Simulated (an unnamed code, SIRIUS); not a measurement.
This is a calculation of AlAu for SIRIUS 7.12.0. Atoms were shifted at random by some hundredths of an Å from the given cell, which wasn't relaxed again for these runs. The cell comes from a database or a generator and needn't be the stable form of this composition.

File sirius.json:

```json
{
  "control": {
    "processing_unit": "cpu",
    "verbosity": 2,
    "num_bands_to_print": 19,
    "print_forces": true,
    "print_stress": true
  },
  "parameters": {
    "electronic_structure_method": "pseudopotential",
    "xc_functionals": ["XC_GGA_X_PBE_SOL", "XC_GGA_C_PBE_SOL"],
    "gk_cutoff": 8.8,
    "pw_cutoff": 17.6,
    "ngridk": [8, 8, 8],
    "shiftk": [0, 0, 0],
    "smearing": "fermi_dirac",
    "smearing_width": 0.0018374661,
    "num_bands": 19,
    "num_mag_dims": 0,
    "num_dft_iter": 100,
    "energy_tol": 1e-08,
    "density_tol": 1e-06
  },
  "iterative_solver": {
    "type": "davidson",
    "min_tolerance": 1e-10
  },
  "mixer": {
    "type": "anderson",
    "beta": 0.7,
    "max_history": 8
  },
  "settings": {
    "tol_ne": 1e-10,
    "pseudo_grid_cutoff": 6.5
  },
  "unit_cell": {
    "lattice_vectors": [
      [6.092367421678, 0.0, 0.0],
      [0.0, 6.092367421678, 0.0],
      [0.0, 0.0, 6.092367421678]
    ],
    "atom_coordinate_units": "lattice",
    "atom_types": ["Au", "Al"],
    "atom_files": {
      "Al": "Al.json",
      "Au": "Au.json"
    },
    "atoms": {
      "Au": [
        [0.492207, 0.497015, 0.494156]
      ],
      "Al": [
        [-0.005738, 0.008779, 0.009828]
      ]
    }
  }
}
```

Potentials or basis: PseudoDojo 0.4.1 PBEsol standard (scalar relativistic).

Run with:

```bash
$ upf_to_json Al.upf
$ upf_to_json Au.upf
$ OMP_NUM_THREADS=1 sirius.scf --input=sirius.json --output=out.json --task=0
```

Task: Set up the same calculation for the unnamed code. Potentials or basis there: all-electron LAPW, scalar-relativistic.

Result: As run (cutoffs and basis follow the program's own potentials, and thresholds, step limits or extra output files can differ):

File input.yaml:

```yaml
crystal:
  lattice:
    - [3.223942, 0.0, 0.0]
    - [0.0, 3.223942, 0.0]
    - [0.0, 0.0, 3.223942]
  atoms:
    - { symbol: Au, position: [0.492207, 0.497015, 0.494156] }
    - { symbol: Al, position: [-0.005738, 0.008779, 0.009828] }
kpoints:
  mp_grid: { grid: [8, 8, 8] }
scf:
  occupations: { method: fermi_dirac, width: 0.05 }
hamiltonian:
  xc: pbesol
  pseudopotentials: { kind: all_electron, lapw: { basis_error: 0.001 } }
output:
  forces: true
  stress: true
  eigenvalues: true
  populations: true
```

Potentials or basis: all-electron LAPW, scalar-relativistic.

The run is started by

```bash
$ dft run input.yaml --threads 1 --pin off --max-ram 3072MiB --backend cpu --events-out ev --progress --plain --runs-dir out
```

Both were run:

|  | SIRIUS | unnamed code |
| --- | --- | --- |
| Pressure | -5.2 GPa | -5.0 GPa |
| Largest force | 0.092 eV/Å | 0.090 eV/Å |

Where the unnamed code's input types no cutoff or centring, it takes its own default and a Γ-centred mesh.

Pressure is positive in compression.

Wall time with 2 atoms in the input: PBEsol single point in the unnamed code, 1.8 min on one thread of Arm Neoverse V1. The times give a sense of scale. The hosts were shared, so the times are rough. The unnamed code was a development build.
